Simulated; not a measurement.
## Two structures of NbRh under several functionals

Plane-wave DFT with scalar-relativistic PAW potentials (420 eV, r2SCAN 500 eV). Each structure was relaxed within its symmetry at each level.
A. P4/mmm, 2 atoms in the computed cell, a = 2.827 Å, c = 3.834 Å; sites (symmetry × multiplicity) Nb 4/mmm × 1, Rh 4/mmm × 1
B. Pmma, 4 atoms in the computed cell, a = 4.517 Å, b = 2.803 Å, c = 4.864 Å; sites (symmetry × multiplicity) Nb mm2 × 2, Rh mm2 × 2
(cells at PBEsol)

Problem. Does the choice of functional change which is lower?

Solution.
```csv
level,E(B) − E(A) (meV/atom),V(A) (Å³/atom),V(B) (Å³/atom)
PBEsol,20.0,15.33,15.40
r2SCAN,23.7,15.63,15.73
PBE,20.6,15.87,15.95
```

No: at every level A is lower; the difference varies by 4 meV/atom between levels.

Cost: 6 timed runs behind this (inputs of 2 to 4 atoms) took 46 s to 5.7 min of wall time each (median 2 min), on one thread of various AMD EPYC, Arm Neoverse and Intel Xeon processors. The hosts were shared, and the program was a development build.
